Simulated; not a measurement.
**HCl (I4/mmm): a single-point run**

Aim: a sound single-point run of HCl (I4/mmm). The structure is shown as the input types it.

Computed with an electronic-structure code (DFT PBE, scalar-relativistic, plane waves, PAW, unless a step's input says otherwise).

2 further runs of the same task are left out: 2 set aside as unsound or not needed. Runs told in other sessions of the task aren't counted.

## (1) The system as given

The structure is tetragonal, space group I4/mmm (No. 139). Conventional cell: a = 5.812 Å, b = 5.812 Å, c = 3.077 Å, α = 90.00°, β = 90.00°, γ = 90.00°. H (site symmetry 4/mmm) has 2 Cl at 1.54 Å in its first shell of neighbours. Around Cl (site symmetry 4/mmm) lie 2 H at 1.54 Å.

As a file:

```xyz
2
Lattice="0.0000 4.1102 4.1097 1.5386 0.0000 4.1097 1.5386 4.1102 0.0000" Properties=species:S:1:pos:R:3 pbc="T T T"
H     0.0000    0.0000    0.0000
Cl    1.5386    4.1102    4.1097
```

## (2) Input and run

input.yaml

```yaml
crystal:
  lattice:
    - [0.0, 4.1101767458, 4.1096964175]
    - [1.5386057053, 0.0, 4.1096964175]
    - [1.5386057053, 4.1101767458, 0.0]
  atoms:
    - { symbol: H, position: [0.0, 0.0, 0.0] }
    - { symbol: Cl, position: [0.5, 0.5, 0.5] }
basis:
  ecutwfc: 420
  ecutrho_ratio: 1
kpoints:
  mp_grid: { grid: [12, 12, 12] }
hamiltonian:
  xc: pbe
scf:
  occupations: { method: gaussian, width: 0.05 }
  max_iter: 50
output:
  forces: true
  stress: true
```

The run is started by

```bash
$ dft run input.yaml --threads 2 --pin off --max-ram 2662MiB --backend cpu --events-out ev --progress --plain --runs-dir out
```

Q: Will this input give a usable result? If not, why, and what should change?

The program finished normally, with warnings (cutoff below recommended). Its log warns: «basis.ecutrho_ratio = 1 (ecutrho = 420 eV) is below the records' recommended 1680 eV»

The suspect setting: basis.ecutrho_ratio is 1. The density cutoff must be at least four times the energy cutoff of the waves.

Run again and compare: set basis.ecutrho_ratio to 4.
